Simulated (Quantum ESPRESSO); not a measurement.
**Zr: phonons at P under several settings**

```
Zr
1.0
    -1.81000    1.81000    1.81000
     1.81000   -1.81000    1.81000
     1.81000    1.81000   -1.81000
Zr
1
Direct
  0.00000 0.00000 0.00000
```

This isn't the form of Zr at room conditions, which is hcp.

All runs used Quantum ESPRESSO 7.5; potentials GBRV 1.5 PBE; k mesh 10 × 10 × 10; relaxed cell; no spin polarisation; cutoff 612 eV; occupations cold, width 0.2 eV.

| level | volume (Å³/atom) | frequencies (cm⁻¹) |
| --- | --- | --- |
| PBE | 22.70 | 117 117 117 |
| PBE+D2 | 22.67 | 128 128 128 |
| rPW86PBE+rVV10 | 23.02 | 126 126 126 |
| rev-vdW-DF2 | ? | ? |

Problem. What stands in the row left open?

Solution. Volume 22.11 Å³/atom; frequencies 110 110 110 cm⁻¹.

Caveats: the q point doesn't lie on the k mesh, which can shift a metal's frequencies strongly unless the mesh is converged; pairwise dispersion overbinds metals, which lowers pressure and volume (some runs); the potentials were made for another functional, which shifts forces and pressure (some runs).

For the row left open. Caveat: the potentials were made for another functional, which shifts forces and pressure; the q point doesn't lie on the k mesh, which can shift a metal's frequencies strongly unless the mesh is converged.

Time and hardware: 4 timed runs behind this took 91 s to 5.3 min of wall time each, on one thread of Arm Neoverse V2. Of these: PBE phonon run, 91 s; PBE+D2 phonon run, 93 s; rev-vdW-DF2 phonon run, 5.3 min. Each time covers all that its run computed. The hosts were shared with other jobs, which can slow a run.
